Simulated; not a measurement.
## How fast does Li move in BP?

Method: DFT PBE, scalar-relativistic, plane waves, PAW. Settings: 420 eV cutoff, 2×2×2 k-mesh, shifted by half a step, Gaussian smearing of 0.02 eV, no spin polarisation.

Host crystal, relaxed:

```
B P
1.0
     3.19974    0.00000    0.00000
    -1.59987    2.77106    0.00000
     0.00000    0.00000    5.30562
B P
2 2
Direct
  0.66667 0.33333 0.50038
  0.33333 0.66667 0.00038
  0.66667 0.33333 0.87462
  0.33333 0.66667 0.37462
```

In a supercell of 32 host sites, interstitial Li hops to an equivalent place, moving 2.65 Å. Climbing-image nudged elastic band at fixed cell; the order of the saddle wasn't checked, and the small cell leaves errors of about a tenth of an eV.

A cell with an odd number of electrons and no spin polarisation is a metal by construction and may be lower with spin.

```csv
image,path (Å),E − E(0) (eV)
0,0.00,0.000
1,0.44,0.328
2,0.88,1.121
3,1.32,1.573
4,1.78,1.116
5,2.24,0.341
6,2.70,0.000
```

Q: What are the barriers forward and back, and what attempt frequency does the shape suggest?

A: Forward 1.57 eV, back 1.57 eV, the ends being level. For a sinusoidal profile E_b sin²(πx/l), with the Li atom alone moving, ν = (1/l)√(E_b/2m) = 1.2×10¹³ s⁻¹, within an order of magnitude of the customary 10¹³ s⁻¹; a true prefactor needs the vibrations at the minimum and at the saddle.

Q: With ν = 10¹³ s⁻¹, give the forward jump rate along this one path, the wait 1/k for that jump, the diffusivity D ≈ l²k and the distance √(Dt) covered in an hour at 300, 600 and 1000 K, taking the host as solid throughout.

A: k = ν exp(−E_b/k_BT):
```
T (K) k (1/s) wait (s) D (cm²/s)  √(Dt) in 1 h (nm)
  300  3.8×10⁻¹⁴  2.6×10¹³  2.7×10⁻²⁹           3.1×10⁻⁶
  600       0.62       1.6  4.4×10⁻¹⁶                 13
 1000    1.2×10⁵  8.4×10⁻⁶  8.4×10⁻¹¹               5487
```

D = l²k holds for six equivalent jumps in three dimensions (z l²k/6) and is a scale otherwise. Long-range transport needs a connected net of such jumps, and traps slow it. D is that of an interstitial already there. An error of 0.1 eV in the barrier changes k by a factor of 48 at 300 K and 3.2 at 1000 K.

Cost: 1 run of about 11 core-minutes, on Intel Xeon Processor @ 2.50GHz (Skylake/Cascade Lake) (shared hosts).